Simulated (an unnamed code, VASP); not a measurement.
# B27P27O (start site: O_i (void)) in two plane-wave programs, part 2 of 2

One calculation is typed for both programs; each brings its own data sets. How far apart do they land? Of the first pair: The structure shown is the start of the unnamed-code relaxation below; VASP solves that cell, so the two are compared at the walk's first step.

VASP 6.6.1 and the unnamed code.

So far: The structure; the unnamed code: relaxation, r2SCAN; VASP: single point, r2SCAN, start cell, pair 1.

**4. Side by side**

Known differences besides the potentials themselves: VASP keeps PBE cores, the unnamed code makes them for the functional; fixed occupations in the unnamed code, narrow Gaussian smearing in VASP; the cutoff is 500 eV in the unnamed code and 580 eV in VASP (PREC = Accurate, projectors in real space). Total energies have different zeros and are not compared.

Forces on 10 of the 55 atoms, those with the largest forces and the largest differences (eV/Å; atoms numbered as in POSCAR):

| atom | unnamed code x, y, z | VASP x, y, z |
| --- | --- | --- |
| B18 | -1.116, 0.892, -0.814 | -1.108, 0.886, -0.805 |
| B23 | 1.751, -0.046, 0.028 | 1.744, -0.045, 0.030 |
| P31 | -0.168, 0.223, 1.926 | -0.171, 0.221, 1.924 |
| P32 | -0.010, 1.062, 1.588 | -0.009, 1.061, 1.584 |
| P35 | 0.945, -0.655, 1.587 | 0.942, -0.645, 1.588 |
| P38 | -1.471, -1.136, 0.252 | -1.467, -1.137, 0.253 |
| P39 | 1.454, -1.286, 0.840 | 1.450, -1.289, 0.839 |
| P41 | 0.122, -1.682, -0.857 | 0.131, -1.682, -0.848 |
| P54 | -0.372, -0.322, 0.742 | -0.373, -0.311, 0.735 |
| O55 | 0.004, -0.292, -0.045 | -0.003, -0.284, -0.051 |

The forces differ by 3.9 meV/Å r.m.s., which is 0.5 % of the r.m.s. force of 0.720 eV/Å (both taken over all components). The cell carries a charge of -2 e against a uniform background, so its pressure also hangs on how the neutralising background is counted, and in a defect's cell a gap may be the spacing between its levels.

**5. The unnamed code: relaxation, r2SCAN**

This run makes the geometry at which the two programs are then compared.

The structure compared here is the end of the unnamed-code relaxation.

This is the run of step 2 again, met here at its other cell.

**6. VASP: single point, r2SCAN, relaxed atoms in a fixed cell, pair 2**

The same cell, functional and mesh now go to VASP, with its own data sets.

INCAR reads:

```
SYSTEM = B27P27O
PREC = Accurate
ENCUT = 580
EDIFF = 1E-06
NELM = 120
ISMEAR = 0
SIGMA = 0.01
LREAL = Auto
ALGO = Normal
METAGGA = R2SCAN
LASPH = .TRUE.
NELECT = 224
NBANDS = 152
LORBIT = 11
LWAVE = .FALSE.
LCHARG = .FALSE.
ISIF = 2
ISYM = 0
GGA_COMPAT = .FALSE.
LMIXTAU = .TRUE.
KPAR = 4
```

POSCAR reads:

```
B27P27O
1.0
    0.0000000000      6.8045562300      6.8045562300
    6.8045562300      0.0000000000      6.8045562300
    6.8045562300      6.8045562300      0.0000000000
B P O
27 27 1
Direct
    0.0037140114      0.9975191179      0.9996736389
    0.0029518321      0.9982106059      0.3315651205
    0.0000315289      0.9988043447      0.6678110046
    0.0066719529      0.3308553077      0.9951011373
    0.9997790962      0.3319742495      0.3322256436
    0.0025999549      0.3314793644      0.6646707223
    0.0040007322      0.6651634747      0.9986488559
    0.0032149160      0.6646418651      0.3317715508
    0.0038566879      0.6650616944      0.6647903538
    0.3372570160      0.9987195456      0.9992951942
    0.3339454507      0.9953282051      0.3380318548
    0.3360675947      0.9974296350      0.6674078485
    0.3231517501      0.3304565361      0.0190355519
    0.3339115651      0.3311229371      0.3347269118
    0.3408893109      0.3315690877      0.6618717427
    0.3361849710      0.6650678792      0.9996561371
    0.3368481974      0.6643531371      0.3315353595
    0.3378849754      0.6610735135      0.6677214976
    0.6693574029      0.9857508418      0.0174591682
    0.6697580837      0.9955870056      0.3344272304
    0.6703236957      0.0024388977      0.6616677831
    0.6703866841      0.3320115326      0.9984952784
    0.6716821619      0.3332167013      0.3142953811
    0.6792638727      0.3412868531      0.6238526407
    0.6695112784      0.6683494130      0.9947703514
    0.6706992005      0.6621926189      0.3310775840
    0.6702008577      0.6642663376      0.6642884558
    0.2434524721      0.2459201305      0.2602877073
    0.2527087111      0.2474970564      0.5839051687
    0.2565399362      0.2484456739      0.9153105697
    0.2522294315      0.5810595449      0.2492104927
    0.2540628519      0.5805494725      0.5816045823
    0.2538959260      0.5781906181      0.9188652134
    0.2528237491      0.9142287143      0.2492280123
    0.2505097598      0.9115569221      0.5877474785
    0.2530574203      0.9144247735      0.9170428027
    0.5842816435      0.2459161258      0.2453577058
    0.5910007279      0.2523477044      0.5539717873
    0.5654491995      0.2274770383      0.9730356820
    0.5863757417      0.5823435309      0.2437320961
    0.5875926057      0.5851253999      0.5756664482
    0.5864552569      0.5806783726      0.9141018622
    0.5846414430      0.9058544082      0.2591245726
    0.5861661990      0.9143291962      0.5836349157
    0.5870072246      0.9183373835      0.9149257210
    0.9206697657      0.2477208067      0.2440839051
    0.9227711457      0.2484598895      0.5771027910
    0.9190835593      0.2478363142      0.9143754363
    0.9194943004      0.5808749561      0.2485685399
    0.9198267983      0.5811741183      0.5818459727
    0.9203837277      0.5817302705      0.9142994079
    0.9196774878      0.9136060452      0.2492131528
    0.9193390294      0.9152404758      0.5816133332
    0.9171050694      0.9150807504      0.9187320400
    0.5917512149      0.2600100947      0.7878826783
```

KPOINTS reads:

```
Points of the shifted mesh
8
Reciprocal
 0.2500000000  0.2500000000  0.2500000000 1
 0.2500000000  0.2500000000  0.7500000000 1
 0.2500000000  0.7500000000  0.2500000000 1
 0.2500000000  0.7500000000  0.7500000000 1
 0.7500000000  0.2500000000  0.2500000000 1
 0.7500000000  0.2500000000  0.7500000000 1
 0.7500000000  0.7500000000  0.2500000000 1
 0.7500000000  0.7500000000  0.7500000000 1
```

Potentials, in the order of the species: B, P and O (PBE family, release 64).

Command:

```bash
$ mpirun -np 8 vasp_std
```

Numbers of over 12 decimals in the logs are rounded to 6 here.

The program printed:

```text
[banner, memory and clock lines left out]
running    8 mpi-ranks, on    1 nodes
[...]
[... a notice as in an earlier step ...]

 [... a notice as in an earlier step ...]

 LDA part: xc-table for (None), standard interpolation
 POSCAR, INCAR and KPOINTS ok, starting setup
[...]
entering main loop
       N       E                     dE             d eps       ncg     rms          rms(c)
DAV:   1     0.721138668075E+03    0.72114E+03   -0.11041E+05  2432   0.149E+03
DAV:   2    -0.430028396271E+03   -0.11512E+04   -0.10817E+04  2944   0.249E+02
DAV:   3    -0.509040287626E+03   -0.79012E+02   -0.77807E+02  3024   0.607E+01
DAV:   4    -0.510734054182E+03   -0.16938E+01   -0.16726E+01  3008   0.939E+00
DAV:   5    -0.510777781256E+03   -0.43727E-01   -0.43592E-01  3008   0.137E+00BRMIX: very serious problems
 the old and the new charge density differ
 old charge density:   222.00000 new  224.00000
BRMIX: very serious problems
 the old and the new charge density differ
 old charge density:   222.00000 new  224.00000
BRMIX: very serious problems
 the old and the new charge density differ
 old charge density:   222.00000 new  224.00000
BRMIX: very serious problems
 the old and the new charge density differ
 old charge density:   222.00000 new  224.00000
    0.434E+01
DAV:   6    -0.476994831825E+03    0.33783E+02   -0.30584E+01  2720   0.138E+01    0.270E+01
DAV:   7    -0.447164769032E+03    0.29830E+02   -0.14464E+01  2944   0.110E+01    0.626E+00
DAV:   8    -0.454050699544E+03   -0.68859E+01   -0.11642E+01  2736   0.101E+01    0.323E+00
DAV:   9    -0.454639098186E+03   -0.58840E+00   -0.39926E+00  2656   0.528E+00    0.214E+00
[...]
DAV:  17    -0.454917927413E+03   -0.70448E-04   -0.11860E-04  2640   0.443E-02    0.490E-02
DAV:  18    -0.454917895378E+03    0.32036E-04   -0.21232E-05  2984   0.134E-02    0.387E-02
DAV:  19    -0.454917894878E+03    0.49926E-06   -0.26251E-06  2200   0.442E-03
   1 F= -.45491789E+03 E0= -.45491789E+03  d E =-.622250E-05
```

From OUTCAR (step 6):

```text
  Total       32.8691783     32.8823323     29.2099232      2.6556096    -12.3996286    -12.4051091
  in kB       83.5737736     83.6072192     74.2696847      6.7522016    -31.5275223    -31.5414572
  external PRESSURE =      80.4835592 kB  Pullay stress =       0.0000000 kB

 POSITION                                       TOTAL-FORCE (eV/Angst)
 -----------------------------------------------------------------------------------
     13.59001      6.82761      6.81295         0.000998     -0.002422      0.002144
      9.04853      2.27624      6.81247         0.001005     -0.000495      0.001830
     11.34058      4.54437      6.79663        -0.003384      0.001008     -0.000281
      9.02255      6.81662      2.29672         0.002741      0.005373      0.000302
      4.51959      9.06370      9.06199         0.001373      0.002604      0.005343
      6.77836      4.54048      2.27326        -0.000632     -0.001458      0.001040
     11.32150      6.82259      4.55337         0.001131      0.001420     -0.001566
      6.78015      2.27943      4.54447        -0.002552     -0.001383      0.000411
      9.04905      4.54985      4.55169        -0.002261     -0.001278      0.000369
     13.59560      9.09464      9.09073         0.002152     -0.000880     -0.000621
      9.07292      4.57251      9.04512        -0.000483      0.000495      0.001550
     11.32848      6.82821      9.07386         0.000616     -0.001077      0.001628
      2.37814      2.32843      4.44751         0.010794      0.005851      0.000119
      4.53081      4.54979      4.52526         0.000192      0.004356     -0.000013
[...]
-----------------------------------------------------------------------------------
    total drift:                                0.021217     -0.003107      0.005468

  FREE ENERGIE OF THE ION-ELECTRON SYSTEM (eV)
  ---------------------------------------------------
  free  energy   TOTEN  =      -454.9178948783 eV

  energy  without entropy=     -454.9178886558  energy(sigma->0) =     -454.91789177

[... 1 part as in an earlier step ...]

[... 1 further part left out ...]
```

The run ends at a pressure of 8.05 GPa, with forces up to 0.21 eV/Å.

**7. Differences**

Both answers:

| quantity | unnamed code | VASP | difference |
| --- | --- | --- | --- |
| gap on the k mesh (eV) | 0.053 | 0.051 | +0.003 |

Forces on 7 of the 55 atoms, those with the largest forces and the largest differences (eV/Å; atoms numbered as in POSCAR):

| atom | unnamed code x, y, z | VASP x, y, z |
| --- | --- | --- |
| B19 | 0.000, 0.006, -0.005 | 0.005, 0.012, -0.001 |
| B24 | 0.006, 0.006, -0.007 | -0.071, -0.067, 0.115 |
| P38 | 0.005, 0.004, -0.001 | 0.022, 0.023, 0.004 |
| P39 | 0.002, 0.004, 0.004 | -0.079, -0.083, 0.014 |
| P41 | -0.001, 0.009, -0.009 | -0.003, 0.003, -0.002 |
| P47 | 0.009, -0.003, -0.009 | 0.006, -0.008, -0.003 |
| O55 | -0.015, -0.011, 0.019 | 0.121, 0.127, -0.113 |

The forces differ by 24 meV/Å r.m.s., where the r.m.s. force is 0.003 eV/Å in the unnamed code and 0.022 eV/Å in VASP: the atoms lie near their places of rest in the unnamed code, so a percentage would say little (all taken over all components). A gap on the mesh is an upper bound, since the band edges may lie between its points. The cell carries a charge of -2 e against a uniform background, so its pressure also hangs on how the neutralising background is counted, and in a defect's cell a gap may be the spacing between its levels.

**8. Summary of results**

| Item | Value |
| --- | --- |
| r.m.s. force difference (single point, r2SCAN, start cell, pair 1) | 0.54 % of the r.m.s. force |
| r.m.s. force difference (single point, r2SCAN, relaxed atoms in a fixed cell, pair 2) | 24 meV/Å |

What this shows: The r.m.s. force difference is 24 meV/Å (single point, r2SCAN, relaxed atoms in a fixed cell, pair 2), beyond the 12 meV/Å picked in this series as the mark of a large difference. What causes the difference of the single point, r2SCAN, relaxed atoms in a fixed cell, pair 2 pair stays open here. Such differences can come from data sets, numerical settings and the points named under the comparisons, not from the functional's error against experiment.

[Lines on the potential files, build, host, timing and source positions are cut from VASP's logs without a mark.]

[Logs are printed without paths, hosts, clocks, repeated set-up lines and the standing remarks that a program may print on its own settings, such as how far it seeks lower states.]

[Hosts, paths, dates, database ids (printed as entryN), source tags and the programs' standing remarks are cut or masked in the printed files.]

[VASP runs that did not converge can be left out without a line of their own.]
